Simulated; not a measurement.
# MnGaGe (P4/nmm): further runs

One crystal, MnGaGe, is run at these levels: LDA, r2SCAN; tasks: relaxation of cell and atoms.

All numbers are computed with an electronic-structure code; they aren't measurements. Logs are shortened: lines on timing, memory, paths and dates and some standing lists are left out, and cuts for length are marked.

## 1. The crystal as given

Symmetry: P4/nmm, No. 129, tetragonal system. The conventional cell has a = 3.946 Å, b = 3.946 Å, c = 5.911 Å, α = 90.00°, β = 90.00°, γ = 90.00°. Around Ge (site symmetry 4mm) lie 5 Ga at 2.50 to 2.79 Å and 4 Mn at 2.58 Å. Around Ga (site symmetry 4mm) lie 5 Ge at 2.50 to 2.79 Å and 4 Mn at 2.64 Å. Around Mn (site symmetry -4m2) lie 4 Ge at 2.58 Å and 4 Ga at 2.64 Å and 4 Mn at 2.79 Å.

The cell is a database's computed one.

## 2. Relaxation of cell and atoms, LDA, collinear spin, ferromagnetic start

The input, input.yaml:

```yaml
crystal:
  lattice:
    - [3.945957, 0.0, 0.0]
    - [0.0, 3.945957, 0.0]
    - [0.0, 0.0, 5.910882]
  atoms:
    - { symbol: Ge, position: [0.5, 0.0, 0.719053] }
    - { symbol: Ge, position: [0.0, 0.5, 0.280947] }
    - { symbol: Ga, position: [0.5, 0.0, 0.296227] }
    - { symbol: Ga, position: [0.0, 0.5, 0.703773] }
    - { symbol: Mn, position: [0.5, 0.5, 0.0], spin: 4.0 }
    - { symbol: Mn, position: [0.0, 0.0, 0.0], spin: 4.0 }
hamiltonian:
  xc: lda
  pseudopotentials: { kind: paw }
magnetization:
  spin_polarized: true
kpoints:
  mp_grid: { grid: [7, 7, 5] }
scf:
  occupations: { method: fermi_dirac, width: 0.05 }
output:
  forces: true
  stress: true
  eigenvalues: true
relax:
  f_tol: 0.01
  max_steps: 40
  cell: { stress_tol: 0.05 }
```

Potentials or basis: built-in PAW.

Launch:

```console
$ dft run input.yaml --threads 2 --pin off --max-ram 5632MiB --backend cpu --events-out ev --progress --plain --runs-dir out
```

What it wrote:

```text
Warning: RAYON_NUM_THREADS=2 ignored (pool sized by the plan → 2); use --threads N
Engine: dft, aarch64-unknown-linux-gnu
Pseudopotentials: kind: paw
Pseudopotential: Ge, paw, valence charge 14, recommended cutoff 420 eV (normal), Ge.paw
Pseudopotential: Ga, paw, valence charge 13, recommended cutoff 420 eV (normal), Ga.paw
Pseudopotential: Mn, paw, valence charge 15, recommended cutoff 420 eV (normal), Mn.paw
Functional definition: SPW92
  exchange = slater_x
  correlation = pw_c
Crystal: 6 atoms, lattice volume = 92.036 Å³
Basis set: ecut = 420 eV, 1803 PW (Γ)
Bands: 56, of which v1, the nominal top of the filled ones, is band 42 counted from 1 (41 counted from 0)
Symmetry: 16 space group operations
Space group: P4/nmm (ITA 129), of the structure as read, at distance tolerance 4.5e-5 Å
Magnetic group: BNS 129.411 (UNI 1071), of the structure as read, at distance tolerance 4.5e-5 Å
k-points: 30 of 245
Non-local potential: Ge, projectors of the file, l = 0: 2, l = 1: 2, l = 2: 3, l = 3: 1
Non-local potential: Ga, projectors of the file, l = 0: 2, l = 1: 2, l = 2: 3, l = 3: 1
Non-local potential: Mn, projectors of the file, l = 0: 3, l = 1: 2, l = 2: 3, l = 3: 1
PAW form: soft (Blöchl's): semilocal exchange-correlation on the pseudo side does not see the compensation charge
PAW frozen core: Ge, regenerated for the run's functional, and the local potential with it (the file was generated under x = pbe(κ = 0.804, μ = 0.2195149727645171), c = pbe(β = 0.06672455060314922))
PAW frozen core: Ga, regenerated for the run's functional, and the local potential with it (the file was generated under x = pbe(κ = 0.804, μ = 0.2195149727645171), c = pbe(β = 0.06672455060314922))
PAW frozen core: Mn, regenerated for the run's functional, and the local potential with it (the file was generated under x = pbe(κ = 0.804, μ = 0.2195149727645171), c = pbe(β = 0.06672455060314922))
PAW one-centre angular grid: Ge, 590 points (default); XC on 64 Gauss nodes
PAW one-centre angular grid: Ga, 590 points (default); XC on 64 Gauss nodes
PAW one-centre angular grid: Mn, 590 points (default); XC on 64 Gauss nodes
Initial density: superposition of atomic densities (chi_scale 0.1, normalization cell)
Starting moments: Σ|m| = 8 μB on 2 of 6 sites
Initial wavefunctions: pseudopotential atomic-orbital guess
Functional: x = slater, c = lda
iter 1 solved again at ethr=2.22e-3 eV; its pass at ethr=3.10e-3 eV (dr2=1.87e0 eV) is discarded
SCF iter   1: F=—  HF=-23525.959776 eV  |F-HF|=—  |Δ(HF+E_count)|=         —  Δρ=3.66e-2 (↑3.66e-2 ↓2.73e-2)  dr2=1.88e0  dr2_m=6.00e-1  M=6.238 μB ∫|m|=6.966 μB  β_m=0.30  ethr=2.22e-3  ⟨swp⟩=1.4  Hψ=14954  notcnv=0
Mixer restart at iter 1: flushing history
preconditioner: auto → Kerker (q_TF=auto, 2.687 Å⁻¹)  [metal: Δε(μ)=0.007 eV  Ē_g=17.196 eV  σ=0.050 eV  W_gap=0.04  n_scr=36 (ndim 8)  ℏωp=31.9 eV  f_vac=0.000  D(μ)=3.71/eV (n_scr^D=36)]
spin=Collinear: Kerker preconditioning applied to the charge; magnetization (m = ρ↑ − ρ↓) channel mixes plain (no charge-response kernel on spin).
SCF iter   2: F=—  HF=-23526.316598 eV  |F-HF|=—  |Δ(HF+E_count)|=   3.57e-1  Δρ=2.87e-2 (↑2.19e-2 ↓2.87e-2)  dr2=1.81e0  dr2_m=3.98e-1  M=5.990 μB ∫|m|=6.820 μB  β_m=0.65  ethr=2.22e-3  ⟨swp⟩=2.0  Hψ=4159  notcnv=0  defer=1
SCF iter   3: F=—  HF=-23527.692367 eV  |F-HF|=—  |Δ(HF+E_count)|=    1.38e0  Δρ=2.86e-2 (↑1.30e-2 ↓2.86e-2)  dr2=1.88e0  dr2_m=2.96e-1  M=5.489 μB ∫|m|=6.408 μB  β_m=0.24  ethr=2.16e-3  ⟨swp⟩=2.2  Hψ=4195  notcnv=0  defer=1
SCF iter   4: F=—  HF=-23528.168011 eV  |F-HF|=—  |Δ(HF+E_count)|=   4.76e-1  Δρ=1.96e-2 (↑1.96e-2 ↓1.79e-2)  dr2=7.14e-1  dr2_m=2.56e-1  M=5.128 μB ∫|m|=5.991 μB  β_m=0.51  ethr=2.16e-3  ⟨swp⟩=2.1  Hψ=4455  notcnv=0  defer=284
SCF iter   5: F=—  HF=-23528.371620 eV  |F-HF|=—  |Δ(HF+E_count)|=   2.04e-1  Δρ=1.30e-2 (↑1.30e-2 ↓5.13e-3)  dr2=1.22e-1  dr2_m=5.42e-2  M=4.505 μB ∫|m|=5.233 μB  β_m=0.64  ethr=8.51e-4  ⟨swp⟩=3.3  Hψ=5560  notcnv=0  defer=292
SCF iter   6: F=—  HF=-23528.315857 eV  |F-HF|=—  |Δ(HF+E_count)|=         —  Δρ=1.68e-2 (↑1.68e-2 ↓4.20e-3)  dr2=1.95e-1  dr2_m=8.02e-2  M=3.942 μB ∫|m|=4.474 μB  β_m=0.64  ethr=1.45e-4  ⟨swp⟩=2.7  Hψ=6079  notcnv=0  defer=291
Mixer restart at iter 6: flushing history
SCF iter   7: F=—  HF=-23528.400671 eV  |F-HF|=—  |Δ(HF+E_count)|=   8.48e-2  Δρ=2.52e-3 (↑2.52e-3 ↓2.25e-3)  dr2=1.73e-2  dr2_m=3.80e-4  M=4.056 μB ∫|m|=4.586 μB  β_m=0.63  ethr=1.45e-4  ⟨swp⟩=2.9  Hψ=6591  notcnv=0  defer=291
[... 89 lines left out ...]
SCF iter   4: F=—  HF=-23528.759889 eV  |F-HF|=—  |Δ(HF+E_count)|=   1.32e-6  Δρ=1.75e-5 (↑6.15e-6 ↓1.75e-5)  dr2=3.73e-7  dr2_m=4.28e-8  M=3.052 μB ∫|m|=3.382 μB  β_m=0.80  ethr=9.38e-10  ⟨swp⟩=2.0  Hψ=4799  notcnv=0
SCF iter   5: F=—  HF=-23528.759891 eV  |F-HF|=—  |Δ(HF+E_count)|=   1.31e-6  Δρ=1.61e-5 (↑4.29e-6 ↓1.61e-5)  dr2=4.93e-7  dr2_m=4.29e-8  M=3.052 μB ∫|m|=3.383 μB  β_m=0.90  ethr=4.44e-10  ⟨swp⟩=2.0  Hψ=5431  notcnv=0
SCF iter   6: F=—  HF=-23528.759891 eV  |F-HF|=—  |Δ(HF+E_count)|=   6.62e-7  Δρ=7.54e-6 (↑6.75e-6 ↓7.54e-6)  dr2=2.07e-7  dr2_m=2.32e-8  M=3.052 μB ∫|m|=3.383 μB  β_m=0.95  ethr=4.44e-10  ⟨swp⟩=2.0  Hψ=5789  notcnv=0
SCF iter   7: F=—  HF=-23528.759891 eV  |F-HF|=—  |Δ(HF+E_count)|=   3.52e-8  Δρ=5.36e-6 (↑5.36e-6 ↓3.70e-6)  dr2=8.50e-8  dr2_m=6.38e-10  M=3.052 μB ∫|m|=3.383 μB  β_m=0.92  ethr=2.47e-10  ⟨swp⟩=3.0  Hψ=5789  notcnv=0
SCF iter   8: F=—  HF=-23528.759891 eV  |F-HF|=—  |Δ(HF+E_count)|=  7.82e-10  Δρ=9.73e-7 (↑8.93e-7 ↓9.73e-7)  dr2=5.56e-9  dr2_m=4.06e-11  M=3.052 μB ∫|m|=3.383 μB  β_m=0.85  ethr=1.01e-10  ⟨swp⟩=2.0  Hψ=5692  notcnv=0
SCF iter   9: F=—  HF=-23528.759891 eV  |F-HF|=—  |Δ(HF+E_count)|=   5.11e-9  Δρ=8.39e-7 (↑8.19e-7 ↓8.39e-7)  dr2=2.98e-9  dr2_m=3.37e-12  M=3.052 μB ∫|m|=3.383 μB  β_m=0.88  ethr=6.62e-12  ⟨swp⟩=2.0  Hψ=5936  notcnv=0
SCF iter  10: F=—  HF=-23528.759891 eV  |F-HF|=—  |Δ(HF+E_count)|=   1.66e-9  Δρ=1.17e-7 (↑1.17e-7 ↓9.96e-8)  dr2=3.23e-11  dr2_m=4.49e-12  M=3.052 μB ∫|m|=3.383 μB  β_m=0.94  ethr=3.55e-12  ⟨swp⟩=2.1  Hψ=5810  notcnv=0
SCF iter  11: F=-23528.759891 eV  HF=-23528.759891 eV  |F-HF|=1.09e-11  |Δ(HF+E_count)|=  2.55e-11  Δρ=6.04e-8 (↑5.81e-8 ↓6.04e-8)  dr2=1.25e-11  dr2_m=8.03e-15  M=3.052 μB ∫|m|=3.383 μB  ethr=1.00e-12  ⟨swp⟩=3.0  Hψ=10048  notcnv=0
SCF 6 converged in 11 iterations: F = -23528.759891 eV  dr2 = 1.25e-11
relax step   6: F+E_penalty+E_count = -23528.75989126 eV  Δ(F+E_penalty+E_count) = +2.078e-3 eV  max|allowed force component| = 1.469e-3 eV/Å  Δτ_max = 0.0000 Å  P = -0.008 GPa  Ω = 83.854 Å³  stress off target by 1.14e-2 GPa  SCF on the basis re-selected at this cell (its energy is not comparable with the rows above)  (11 SCF iters)
basis re-selected at this cell: Δ(F+E_penalty+E_count) = +2.078e-3 eV, ΔP = -0.005 GPa vs the last step (what re-selecting the basis moved, of the pressure what is left beyond the Pulay correction that the steps carried, after the strain that the cell walked since its last selection, with what the two solves' SCF thresholds leave and, on support functions, any second-order correction that the steps lacked; it is no measure of the basis error at this ecutwfc). This SCF's stress stands 1.14e-2 GPa from its target on what of the cell is left free (relax.cell.stress_tol is 5.00e-2 GPa) and its largest allowed force component is 1.47e-3 eV/Å (relax.f_tol is 1.00e-2 eV/Å): within both
SCF converged after 11 iterations
Magnetization: 3.0525 μB (43.5262 up, 40.4738 down)
Absolute magnetization: 3.3816 μB (∫|ρ↑−ρ↓|, with the PAW one-centre terms)
Spin contamination: 0.0716 ħ² per cell (⟨S²⟩ above its minimum at these occupations)
Per-site moments (μB) at R_I (Å): [(-0.0340665061385639, 1.0137468377704157), (-0.03406650613856408, 1.0137468377704155), (-0.01081495806707721, 1.0137468377704157), (-0.010814958067077222, 1.0137468377704155), (1.508720902185459, 1.018243271798268), (1.50872090218546, 1.018243271798268)]
Free energy (F): -23528.759891 eV
Harris-Foulkes:  -23528.759891 eV  (|F-HF|=1.09e-11)
Internal energy: -23528.721092 eV  (E = F + TS)
E sigma→0 (E₀):  -23528.740491 eV
Entropy (-TS):   -0.038800 eV (-6.467 meV/atom)
Fermi energy:    14.644730 eV
--- Per-component energies (eV) ---
  E_band       = -558.341743
  E_kinetic    = 1086.161857
  E_local      = -11551.852229  (includes V_loc(G=0)·N_el)
  E_nonlocal   = 2187.310637
  E_hartree    = 5165.089420
  E_xc         = -523.107848
  E_vxc        = -550.093824  (∫ρ·V_xc dr)
  E_paw        = -10193.252308  (= ΣΔE_a)
  E_vpaw       = -2060.047803  (= ΣTr[D̂ρ^β])
  E_aug_tail   = 0.000415  (compensation charges beyond the density's cutoff)
  E_ewald      = -9707.112554
  E_core_change = 8.041518  (= ΣΔE_core)
  E_smearing   = -0.038800  (= −TS)
  E_closure    = -0.000000  (closes the sum)
  Σ components = -23528.759891   (vs F -23528.759891, Δ=0.00e0)
--- Forces (eV/Å), atoms counted from 1 ---
  atom   1  Ge    -0.00000000     0.00000000     0.00146859
  atom   2  Ge     0.00000000     0.00000000    -0.00146859
  atom   3  Ga     0.00000000     0.00000000    -0.00074695
  atom   4  Ga    -0.00000000     0.00000000     0.00074695
  atom   5  Mn     0.00000000     0.00000000     0.00000000
  atom   6  Mn    -0.00000000     0.00000000    -0.00000000
  max |Σ_I F_I| component: 4.34e-19 eV/Å
--- Stress (GPa, compression-positive) ---
       -0.006525      -0.000000      -0.000000
       -0.000000      -0.006525      -0.000000
       -0.000000      -0.000000      -0.011351
  P = ⅓ Tr σ = -0.0081 GPa (-0.081 kbar)
--- Band table (eV; the first three rows and the last of 60) ---
  k-point 0 ↑: bands = ["-64.4193", "-64.3853", "-33.6549", "-33.6549", "-33.5267", "-33.5054", "-33.5054", "-33.4893", "-9.9943", "-9.9861", "-9.9838", "-9.9773", "-9.9505", "-9.9505", "-9.9433", "-9.9421", "-9.9421", "-9.9371", "-0.4727", "-0.4217", "-0.3866", "-0.3812", "-0.3650", "-0.3650", "-0.3541", "-0.3398", "-0.3345", "-0.3345", "1.7498", "5.3857", "7.9082", "8.6171", "10.8828", "10.8828", "11.7558", "11.7558", "11.7941", "12.4175", "13.2251", "13.3482", "13.5285", "13.5285", "14.2523", "14.5625", "15.2863", "17.9417", "17.9417", "18.8148", "19.1331", "19.9790", "19.9790", "20.1140", "20.7168", "21.2364", "21.2364", "24.7665"]
  k-point 1 ↑: bands = ["-64.4193", "-64.3853", "-33.6549", "-33.6549", "-33.5267", "-33.5054", "-33.5054", "-33.4893", "-9.9935", "-9.9869", "-9.9832", "-9.9779", "-9.9506", "-9.9506", "-9.9426", "-9.9421", "-9.9421", "-9.9370", "-0.4638", "-0.4186", "-0.3897", "-0.3793", "-0.3650", "-0.3650", "-0.3560", "-0.3447", "-0.3344", "-0.3344", "1.9374", "4.5945", "8.3524", "9.2598", "10.6387", "10.6387", "11.7944", "11.8393", "12.1830", "12.1830", "13.1474", "13.3940", "13.5341", "13.5341", "14.2522", "15.2863", "15.4363", "17.0316", "17.0316", "18.4904", "18.5910", "19.7301", "20.2031", "20.8708", "20.8708", "21.7613", "21.7613", "24.4849"]
  k-point 2 ↑: bands = ["-64.4193", "-64.3853", "-33.6549", "-33.6549", "-33.5268", "-33.5054", "-33.5054", "-33.4893", "-9.9915", "-9.9889", "-9.9820", "-9.9791", "-9.9506", "-9.9506", "-9.9420", "-9.9420", "-9.9414", "-9.9368", "-0.4464", "-0.4109", "-0.3971", "-0.3752", "-0.3651", "-0.3651", "-0.3601", "-0.3562", "-0.3343", "-0.3343", "2.4948", "3.4341", "8.5611", "10.4046", "10.4046", "10.6535", "11.3731", "11.7948", "12.7773", "12.7773", "12.7957", "13.4728", "13.5957", "13.5957", "14.2520", "15.2863", "15.9519", "15.9519", "16.7191", "17.0570", "18.0631", "19.2515", "20.2813", "21.8828", "21.8828", "23.0001", "23.0001", "23.4471"]
  k-point 29 ↓: bands = ["-62.7965", "-62.7947", "-32.1220", "-32.1141", "-31.9529", "-31.9509", "-31.9326", "-31.9245", "-9.9992", "-9.9990", "-9.9836", "-9.9835", "-9.9597", "-9.9593", "-9.9524", "-9.9520", "-9.9415", "-9.9413", "-0.4790", "-0.4788", "-0.3744", "-0.3728", "-0.3532", "-0.3496", "-0.3470", "-0.3456", "-0.3413", "-0.3411", "5.4940", "5.7622", "7.6204", "7.9924", "9.1245", "9.8070", "10.0360", "10.5487", "12.5002", "12.5563", "13.3365", "13.4571", "14.5795", "14.7083", "15.2967", "15.3125", "16.6602", "16.7377", "17.6280", "17.8820", "19.8443", "20.6514", "20.6770", "21.5477", "23.6159", "23.7326", "24.3168", "24.8904"]
--- Relaxed structure (5 steps of the walk, 5 accepted, 1 SCFs on fresh bases) ---
  F+E_penalty+E_count = -23528.75989126 eV   max|allowed force component| = 1.469e-3 eV/Å   (the final SCF, on the basis selected at the relaxed cell)
  cell:  # Å, volume = 83.8541 Å³
    - [3.857516436404885, -1.4728162196113517e-33, 0.0]
    - [-1.4728162196113517e-33, 3.857516436404885, 0.0]
    - [0.0, 0.0, 5.635193055039337]
  atoms:
    - { symbol: Ge, position: [0.5, 5.084133013622581e-37, 0.7266236171436588] }
    - { symbol: Ge, position: [-2.6310388345494975e-35, 0.5, 0.2733763828563415] }
    - { symbol: Ga, position: [0.5, 5.084133013622581e-37, 0.29051289874210634] }
    - { symbol: Ga, position: [1.0295369352585042e-35, 0.5, 0.7094871012578938] }
    - { symbol: Mn, position: [0.5, 0.5, -7.336990807703519e-20] }
    - { symbol: Mn, position: [1.5633709016888338e-35, -5.5925463149844456e-36, -7.336990807703519e-20] }
```

Wall time 91 s (2 threads of Arm Neoverse V2, shared host); peak memory 0.57 GiB.

Results:

```
Free energy                            : -23528.7599 eV
Relaxed volume                         : 13.98 Å³/atom
Relaxed cell                           : a = 3.858 Å, b = 3.858 Å, c = 5.635 Å, α = 90.00°, β = 90.00°, γ = 90.00°
Space group after relaxing (to 0.05 Å) : P4/nmm (No. 129)
Energy gained by relaxing              : 61.2 meV/atom
Ionic steps                            : 6
Pressure after relaxing                : 0.0 GPa
Band gap on the k mesh                 : none (metal or under the smearing width)
Net moment                             : 3.05 μB per cell
Absolute moment                        : 3.38 μB per cell
Site moments                           : Ge -0.03; Ga -0.01; Mn +1.51 μB
```

The path:
```
step  energy change (eV)  largest force (eV/Å)  volume (Å³)
   1              0.0000                0.5537        92.04
   2             -0.3316                0.3692        84.68
   3             -0.3663                0.0815        83.14
   4             -0.3688                0.0542        83.88
   5             -0.3695                0.0015        83.85
   6             -0.3674                0.0015        83.85
```

Final structure:
```
Ge Ga Mn
1.0
     3.85752    0.00000    0.00000
     0.00000    3.85752    0.00000
     0.00000    0.00000    5.63519
Ge Ga Mn
2 2 2
Direct
  0.50000 0.00000 0.72662
  0.00000 0.50000 0.27338
  0.50000 0.00000 0.29051
  0.00000 0.50000 0.70949
  0.50000 0.50000 0.00000
  0.00000 0.00000 0.00000
```

Levels at points of the mesh, in eV from the Fermi level:
Spin up:
| k point | band 40 | band 41 | band 42 | band 43 | band 44 | band 45 | band 46 | band 47 |
| --- | --- | --- | --- | --- | --- | --- | --- | --- |
| (0.00, 0.00, 0.00) | -1.30 | -1.12 | -1.12 | -0.39 | -0.08 | 0.64 | 3.30 | 3.30 |
Spin down:
```tsv
k point	band 37	band 38	band 39	band 40	band 41	band 42	band 43	band 44
(0.00, 0.00, 0.00)	-2.00	-1.95	-0.48	-0.40	-0.08	0.26	0.26	1.31
```

Caveat: the plane-wave basis is chosen anew once the cell has moved, so the energies of steps on either side of that aren't comparable; the PAW data sets come from PBE, with cores solved anew for the run's functional, which leaves a small shift of forces and pressure.

(Part 1 of 2 ends here.)
